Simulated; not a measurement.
## ScAlN$_{2}$: symmetry broken, then relaxed

Method: DFT PBEsol, scalar-relativistic, plane waves, PAW. Cutoff 420 eV, Γ-centred 8×8×8 k-points, Gaussian smearing of 0.05 eV. No spin polarisation. Energies are free energies at this smearing, counted from the undisturbed cell; pressure is positive in compression.

Zero of the scan (relaxed at this level; it needn't be the usual structure):

```
Sc Al N
1.0
    -2.17485    2.17485    4.17323
     2.17485   -2.17485    4.17323
     2.17485    2.17485   -4.17323
Sc Al N
2 2 4
Cartesian
  0.0000 2.1748 2.0866
  0.0000 0.0000 0.0000
  2.1748 0.0000 2.0866
  0.0000 0.0000 4.1732
  2.1748 0.0000 4.0773
  0.0000 0.0000 2.1825
  2.1748 0.0000 0.0959
  0.0000 0.0000 6.1639
```

The atoms are displaced (Å, in the unstrained cell):

| atom | ux | uy | uz |
| --- | --- | --- | --- |
| Sc1 | -0.034 | 0.065 | -0.159 |
| Sc2 | 0.027 | 0.010 | 0.115 |
| Al3 | -0.149 | -0.004 | 0.257 |
| Al4 | -0.250 | -0.258 | -0.175 |
| N5 | 0.307 | -0.285 | -0.192 |
| N6 | -0.177 | 0.043 | 0.129 |
| N7 | 0.145 | 0.124 | 0.091 |
| N8 | 0.130 | 0.304 | -0.066 |

Cell and atoms are then relaxed.

Question: Does the relaxation return to the undisturbed structure?

Answer: Yes (up to a choice of domain or origin): same space group and volume, and an energy 0.0 meV/atom from it. The disturbance itself cost 647.1 meV/atom. The final space group reads I4_1/amd (tolerance 0.05 Å) and the volume changes by 0.00 %.

Final structure:

```
Sc Al N
1.0
    -2.17495    2.17493    4.17267
     2.17490   -2.17494    4.17265
     2.17498    2.17497   -4.17267
Sc Al N
2 2 4
Direct
  0.75000 0.25000 0.50001
  0.00000 0.99999 0.00000
  0.25002 0.75001 0.50004
  0.50003 0.49995 0.99998
  0.48850 0.98853 0.50004
  0.26150 0.26150 0.00000
  0.01148 0.51151 0.49997
  0.73847 0.73850 0.99997
```

The relaxation, step by step (energy from the first step; small jumps at an unchanged geometry come where the plane waves are selected anew for the new cell):

```
step  ΔE (meV/atom) largest force component (eV/Å) pressure (GPa)
   1            0.0                           7.986           27.27
   2         -416.6                           4.319            9.97
   3         -568.9                           1.623           24.03
   4         -646.0                           0.221           -0.77
   5         -647.1                           0.024            0.09
   6         -647.1                           0.002            0.00
   7         -647.1                           0.002            0.01
```

Frames along the relaxation (Å, eV/Å):

```xyz
8
Lattice="-2.175 2.175 4.173 2.175 -2.175 4.173 2.175 2.175 -4.173" Properties=species:S:1:pos:R:3:forces:R:3 pbc="T T T" step=1
Sc   -0.034    2.240    1.928    0.215   -1.145    1.867
Sc    0.027    0.010    0.115   -0.533   -1.569   -1.066
Al    2.026   -0.004    2.344   -0.333    0.564   -7.799
Al   -0.250   -0.258    3.998    6.703    1.008    4.812
N     2.482   -0.285    3.886   -6.556    2.998    7.986
N    -0.177    0.043    2.311    4.009    1.263   -4.627
N     2.320    0.124    0.186   -1.228   -0.522   -0.867
N     0.130    0.304    6.098   -2.278   -2.597   -0.306
8
Lattice="-2.162 2.240 4.176 2.194 -2.211 4.178 2.159 2.208 -4.161" Properties=species:S:1:pos:R:3:forces:R:3 pbc="T T T" step=2
Sc   -0.094    2.248    2.051    1.154   -0.341    0.625
Sc   -0.034    0.077    0.058    0.013   -1.619   -0.419
Al    2.163   -0.068    2.244   -0.742    0.136   -4.106
Al   -0.192   -0.206    4.056    3.683    0.914    2.919
N     2.457   -0.136    3.958   -4.319    2.051    4.014
N     0.030    0.047    2.290    1.078    0.343   -2.932
N     2.242    0.137    0.116   -0.479   -0.631    0.044
N     0.038    0.192    6.147   -0.387   -0.854   -0.145
8
Lattice="-2.149 2.133 4.091 2.100 -2.120 4.059 2.132 2.103 -4.084" Properties=species:S:1:pos:R:3:forces:R:3 pbc="T T T" step=3
Sc   -0.052    2.112    2.031    0.287   -0.071    0.150
Sc   -0.023   -0.003    0.010    0.109   -0.330   -0.082
Al    2.085   -0.052    2.063   -0.045    0.293   -1.084
Al   -0.150   -0.062    4.048    1.479    0.436    0.744
N     2.235   -0.016    3.929   -1.623    0.448    1.006
N     0.019    0.008    2.159    0.192    0.088   -0.765
N     2.137    0.062    0.083   -0.272   -0.431    0.097
N    -0.031    0.078    6.017   -0.125   -0.433   -0.066
8
Lattice="-2.184 2.183 4.160 2.190 -2.181 4.162 2.180 2.177 -4.159" Properties=species:S:1:pos:R:3:forces:R:3 pbc="T T T" step=4
Sc   -0.003    2.181    2.084    0.019    0.011   -0.038
Sc   -0.004   -0.002    0.002    0.018    0.018   -0.027
Al    2.175    0.006    2.080    0.005   -0.026    0.023
Al   -0.002   -0.005    4.161    0.009    0.023    0.003
N     2.193    0.000    4.073    0.015   -0.016   -0.125
N     0.017    0.002    2.166   -0.040   -0.023    0.185
N     2.183    0.001    0.087    0.033   -0.001    0.200
N     0.010   -0.002    6.157   -0.059    0.012   -0.221
8
Lattice="-2.176 2.175 4.170 2.175 -2.174 4.169 2.177 2.176 -4.170" Properties=species:S:1:pos:R:3:forces:R:3 pbc="T T T" step=5
Sc    0.000    2.175    2.085    0.004    0.000    0.000
Sc    0.000    0.000    0.000    0.000    0.003   -0.003
Al    2.175    0.002    2.085    0.000   -0.004   -0.004
Al   -0.002    0.001    4.170    0.002   -0.001   -0.004
N     2.176    0.001    4.072    0.002    0.001    0.019
N     0.001    0.000    2.182   -0.006   -0.001   -0.017
N     2.176    0.000    0.096   -0.006    0.003   -0.015
N    -0.001    0.000    6.157    0.004   -0.002    0.024
8
Lattice="-2.175 2.175 4.173 2.175 -2.175 4.173 2.175 2.175 -4.173" Properties=species:S:1:pos:R:3:forces:R:3 pbc="T T T" step=6
Sc    0.000    2.175    2.086    0.000    0.000    0.000
Sc    0.000    0.000    0.000    0.000    0.000    0.000
Al    2.175    0.000    2.086    0.000    0.000    0.000
Al    0.000    0.000    4.173    0.001    0.000    0.000
N     2.175    0.000    4.077    0.000    0.000    0.001
N     0.000    0.000    2.182    0.000    0.000   -0.001
N     2.175    0.000    0.096    0.000    0.000   -0.002
N     0.000    0.000    6.163    0.000    0.000    0.001
8
Lattice="-2.175 2.175 4.173 2.175 -2.175 4.173 2.175 2.175 -4.173" Properties=species:S:1:pos:R:3:forces:R:3 pbc="T T T" step=7
Sc    0.000    2.175    2.086    0.000    0.000    0.000
Sc    0.000    0.000    0.000    0.000    0.000    0.000
Al    2.175    0.000    2.086    0.000    0.000    0.000
Al    0.000    0.000    4.173    0.001    0.000    0.000
N     2.175    0.000    4.077    0.000    0.000    0.001
N     0.000    0.000    2.182    0.000    0.000   -0.001
N     2.175    0.000    0.096    0.000    0.000   -0.002
N     0.000    0.000    6.163    0.000    0.000    0.001
```

Cost: 3 runs of about 20 core-minutes in all, on Intel Xeon Processor @ 2.50GHz (Skylake/Cascade Lake) (shared hosts).